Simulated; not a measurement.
The system is TiPd2.

```xyz
3
Lattice="-1.6374 1.6374 4.3882 1.6374 -1.6374 4.3882 1.6374 1.6374 -4.3882" Properties=species:S:1:pos:R:3 pbc="T T T"
Pd    0.0000    0.0000    3.0115
Pd    0.0000    0.0000    5.7650
Ti    0.0000    0.0000    0.0000
```

The cell comes from a database or a generator and needn't be the stable form of this composition.

Base run:

| Quantity | Value |
| --- | --- |
| Program | unnamed code |
| Functional | PBEsol |
| Potentials or basis | all-electron LAPW, scalar-relativistic |
| Cutoff | 247 eV (chosen from the basis error) |
| Basis error allowed | 0.002 eV/atom |
| k mesh | 11 × 11 × 11 |
| Occupations | fermi-dirac, width 0.05 eV |
| Spin | no spin polarisation |

Its results: pressure -8.3 GPa; largest force 0.078 eV/Å.

**Question.** The run is repeated on the same cell with these changes: functional from PBEsol to LDA. What comes out?

**Answer.** Pressure -13.2 GPa; largest force 0.146 eV/Å.

LDA binds more tightly than PBEsol, so the same cell stands under less pressure.

Wall-clock times with 3 atoms in the input: LDA band structure, 31 s; PBEsol band structure, 31 s. They ran on 2 threads of Intel Xeon Platinum 8488C (Sapphire Rapids). The times give a sense of scale, and aren't a controlled comparison. The hosts were shared, so the times are rough. The program was a development build.
